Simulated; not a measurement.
# TiFe: the cost of one run

Computed with an electronic-structure code (DFT PBE, with the methods named in each step, unless a step's input says otherwise).

### 1 The structure to begin with

It takes space group Pm-3m (No. 221, cubic). Conventional cell: a = 2.976 Å, b = 2.976 Å, c = 2.976 Å, α = 90.00°, β = 90.00°, γ = 90.00°. Around Ti (site symmetry m-3m) lie 8 Fe at 2.58 Å. Around Fe (site symmetry m-3m) lie 8 Ti at 2.58 Å.

As a file:

```
CELL_PARAMETERS angstrom
2.97600 0.00000 0.00000
0.00000 2.97600 0.00000
0.00000 0.00000 5.95200
ATOMIC_POSITIONS crystal
Ti 0.50000 0.50000 0.25000
Ti 0.50000 0.50000 0.75000
Fe 0.00000 0.00000 0.00000
Fe 0.00000 0.00000 0.50000
```

In patterns such as +-, the signs follow the magnetic atoms in the order of the input.

Atoms are numbered in the order of the input: Ti1, Ti2, Fe3, Fe4.

### 2 Parallel moments, PAW

Contents of input.yaml:

```yaml
crystal:
  lattice:
    - [2.976, 0.0, 0.0]
    - [0.0, 2.976, 0.0]
    - [0.0, 0.0, 5.952]
  atoms:
    - { symbol: Ti, position: [0.5, 0.5, 0.25] }
    - { symbol: Ti, position: [0.5, 0.5, 0.75] }
    - { symbol: Fe, position: [0.0, 0.0, 0.0], spin: 3.0 }
    - { symbol: Fe, position: [0.0, 0.0, 0.5], spin: 3.0 }
magnetization:
  spin_polarized: true
kpoints:
  mp_grid: { grid: [12, 12, 6] }
scf:
  occupations: { method: fermi_dirac, width: 0.05 }
  lower_state_search: "off"
hamiltonian:
  xc: pbe
  pseudopotentials: { kind: paw }
output:
  forces: true
  stress: true
  eigenvalues: true
  populations: true
```

On the command line:

```bash
$ dft run input.yaml --threads 2 --pin off --max-ram 6144MiB --backend cpu --events-out ev --progress --plain --runs-dir out
```

What time and memory should one allow on 2 threads of Intel Xeon Platinum 8488C (Sapphire Rapids), shared host?

About 22 s, with a peak of 0.62 GiB.
